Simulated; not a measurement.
# TaN: competing structures

These are results of DFT r2SCAN, scalar-relativistic, plane waves, PAW, not measurements. Settings: cutoff 500 eV, Γ-centred meshes no coarser than 0.19 Å⁻¹ for metals and 0.3 Å⁻¹ for insulators (2π included), Gaussian smearing.

Temperature and zero-point effects are left out. The comparison covers the computed candidates alone. The k mesh leaves about 4 meV/atom of noise in metals. Spin–orbit coupling is left out. No run is spin-polarised.

```tsv
#	started from	space group	atoms	V (Å³/atom)	ΔE (meV/atom)	gap on mesh (eV)
1	database cell	P-62m (No. 189)	6	11.4	0	0.00
2	database cell	P-6m2 (No. 187)	2	10.8	22	0.00
3	database cell	Fm-3m (No. 225)	2	10.6	396	0.00
4	database cell	P6_3mc (No. 186)	4	12.9	452	0.00
5	database cell	P6/mmm (No. 191)	6	11.5	477	0.00
6	sites of a reported FeS cell, changed	P4/mmm (No. 123)	2	13.4	567	0.00
```

The lowest structure: Space group P-62m (No. 189), hexagonal, a = 5.200 Å, c = 2.910 Å. Around Ta on Wyckoff site d (2 atoms of the primitive cell) lie 6 N at 2.16 Å; Ta on Wyckoff site a (1 atom of the primitive cell) is coordinated by 3 N at 2.04 Å; around N lie 1 Ta at 2.04 Å and 4 Ta at 2.16 Å. Its energy against the elements is -1.36 eV/atom. The zero of energy is the lowest elemental structures computed at the same level (N₂ as a molecule); no fitted shifts are applied.

```cif
data_structure
_symmetry_space_group_name_H-M 'P-62m'
_symmetry_Int_Tables_number 189
_cell_length_a 5.1996
_cell_length_b 5.1996
_cell_length_c 2.9104
_cell_angle_alpha 90.000
_cell_angle_beta 90.000
_cell_angle_gamma 120.000
_cell_volume 68.14
loop_
_atom_site_label
_atom_site_type_symbol
_atom_site_symmetry_multiplicity
_atom_site_Wyckoff_symbol
_atom_site_fract_x
_atom_site_fract_y
_atom_site_fract_z
_atom_site_occupancy
Ta1 Ta 2 d 0.33333 0.66667 0.50000 1
Ta2 Ta 1 a 0.00000 0.00000 0.00000 1
N1 N 3 f 0.39241 0.00000 0.00000 1
```

The second: Space group P-6m2 (No. 187), hexagonal, a = 2.936 Å, c = 2.885 Å. Ta has 6 N at 2.23 Å; N is coordinated by 6 Ta at 2.23 Å.

Question: Which structure would take over first under pressure, if all were incompressible?

Answer: Number 2, P-6m2 (No. 187), has the least ΔE/ΔV: 22 meV/atom over 11.36 − 10.77 Å³/atom, about 5.9 GPa. This crude estimate ignores compression.

Time and hardware: 11 of the runs behind this needed 8.1 s to 5.4 min of wall time each (median 61 s), on one thread of various AMD EPYC, Arm Neoverse and Intel Xeon processors (where recorded). Launch command of the longest: `dft run input.yaml --threads 1 --pin off --max-ram 2560MiB --backend cpu --events-out ev --progress --plain --runs-dir out`. Some hosts were shared, so the times are rough. The program was a development build.
